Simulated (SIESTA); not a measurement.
## AgPt3 under changes of volume

One of the cells (15.126 Å³/atom); the others are scaled copies at fixed shape and fractional positions:

```
CELL_PARAMETERS angstrom
3.92583 0.00000 0.00000
0.00000 3.92583 0.00000
0.00000 0.00000 3.92583
ATOMIC_POSITIONS crystal
Pt 0.50000 0.50000 0.00000
Pt 0.50000 0.00000 0.50000
Pt 0.00000 0.50000 0.50000
Ag 0.00000 0.00000 0.00000
```

```yaml
Program: SIESTA 5.4.2
Functional: PBEsol
Potentials_or_basis: PseudoDojo 0.4 standard (PBEsol files)
Basis: DZP (energy shift 0.003 Ry; two zetas on semicore shells)
Grid_cutoff: 800 Ry
Energy_shift: 0.003 Ry
k_mesh: 7 × 7 × 7
Occupations: fermi-dirac, width 0.05 eV
Spin: no spin polarisation
```

```csv
volume (Å³/atom),energy over the lowest point (meV/atom),pressure (GPa)
13.940,129.51,31.9
14.237,78.07,24.0
14.533,40.56,16.7
15.126,3.42,4.5
15.423,0.00,-0.5
15.720,?,?
```

What does the run at 15.720 Å³/atom give?

Energy over the lowest point 5.35 meV/atom; pressure -5.0 GPa.

Worked out: A Birch-Murnaghan fit of order 3 (a polynomial in V^(-2/3)) to the other rows has its minimum at 15.38 Å³/atom with B0 = V·E''(V) = 248 GPa and B' = 5.7. It gives 5.54 meV/atom at 15.720 Å³/atom, against the run's 5.35, and -dE/dV = -5.1 GPa, against -5.0.

Energies are extrapolated to zero smearing.

Caveats: short orbitals over semicore shells can move pressures by several GPa; the basis of atomic orbitals isn't converged, which shifts pressures, moduli and gaps.

Time and hardware: 6 timed runs behind this (PBEsol single point; inputs of 4 atoms) took 1.7 to 2 min of wall time each (median 1.9 min), on one thread of Arm Neoverse V1. Launch command of the longest: `siesta < AgPt3.fdf > AgPt3.out 2>&1`. The hosts were shared, so the times are rough.
